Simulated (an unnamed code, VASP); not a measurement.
## Two plane-wave programs on PbSe

```
CELL_PARAMETERS angstrom
4.12895 0.00000 0.00000
-2.06448 3.57578 0.00000
0.00000 0.00000 3.88022
ATOMIC_POSITIONS crystal
Pb 0.33333 0.66667 0.00000
Se 0.66667 0.33333 0.50000
```

Alike in both runs: functional PBEsol; k mesh 12 × 12 × 12; occupations gaussian, width 0.1 eV; no spin polarisation.

The unnamed code relaxed the structure, and its values are those at the end. VASP's run is a single point on that final structure, the one shown.

|  | VASP | unnamed code |
| --- | --- | --- |
| version | VASP 6.6.1 | unnamed code |
| potentials or method | VASP PAW PBE potentials, release 64 (Pb_d, Se) | scalar-relativistic, plane waves, PAW |
| plane-wave cutoff (eV) | 520 | 420 |
| valence electrons in the cell | 20 | 30 |

```tsv
	VASP	unnamed code	unnamed code less VASP
gap on the k mesh at the Fermi level (eV)	none	none	-
pressure (GPa)	0.0	0.0	0.00
```

A gap of «none» marks a metal or a gap that the smearing closes. The two sets of potentials don't hold the same shells in valence.

Caveats: the PAW data sets were made with another functional, which shifts forces and pressure a little (VASP). The runs have no spin-orbit coupling, so splittings on Pb are missing.

Cost of the runs:

- unnamed code: 104 s of wall time on 1 thread (processor not recorded), started by `dft run input.yaml --threads 1 --pin off --max-ram 1331MiB --backend cpu --events-out ev --progress --plain --runs-dir out`.

Each run was timed once on a host shared with other jobs, which can slow it. The unnamed code's time covers its whole relaxation, of 4 steps. The unnamed code was a development build. These times show the scale of the cost.
